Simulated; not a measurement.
**AlGa3N4: an alloy series on one sublattice**

AlGa3N4, P-43m, a = 4.465 Å. The structure is a Materials Project entry; whether it is the stable form wasn't checked. The program: r2SCAN, PAW, 500 eV, Γ-centred 6×6×6 mesh on 16 atoms, Gaussian smearing 0.02 eV; no spin polarisation. In replaces Ga on a share x of its sites in ordered cells of 16 atoms, relaxed within their symmetry; both ends keep this structure, and each row is the lowest of the orders tried at that x (1 to 2). The mixing energy is per mixed site over the two ends. The end at x = 1, AlIn3N4, was made by replacing every Ga; whether it exists in this structure wasn't checked, and against its stable phases the mixing energies would lie higher.

| x | mixing energy (meV/site) | V (Å³/atom) |
| --- | --- | --- |
| 0.000 | 0.0 | 11.129 |
| 0.167 | 82.6 | 11.622 |
| 0.500 | 122.8 | 12.591 |
| 0.667 | ? | ? |
| 0.833 | 71.3 | 13.611 |
| 1.000 | 0.0 | 14.116 |

Q: Fit the regular-solution form ΔH = Ω x(1 − x), and V = the straight line between the end volumes + b x(1 − x), to the other rows and predict the missing row.

A: With w = x(1 − x): x = 0.167, w = 0.1391, ΔH/w = 594, excess volume -0.006; x = 0.500, w = 0.2500, ΔH/w = 491, excess volume -0.032; x = 0.833, w = 0.1391, ΔH/w = 513, excess volume -0.006. Least squares through zero (Σ w·y / Σ w²) gives Ω = 514.9 meV and b = -0.09431 Å³. At face value a random solution would unmix below Ω/2k_B = 3000 K. The orders tried at one x differ by up to 35 meV/site, and taking the lowest tends to put Ω under a random alloy's. At x = 0.667, w = 0.2221: ΔH = 114.4 meV/site and V = 13.100 Å³/atom (computed 13.118). The run gave 125.2 meV/site, so the fit is 10.8 meV/site too low, within twice the rms miss on the fitted rows (7.2 meV/site): the form describes this series only roughly.

The computed energies at x = 0.167 and 0.833 differ by 11.3 meV/site, though both cells hold the same order with the two species exchanged: a skew, which a form symmetric in x can't hold.

Cost: 7 runs of about 76 core-minutes in all, on Arm Neoverse V1 (shared hosts).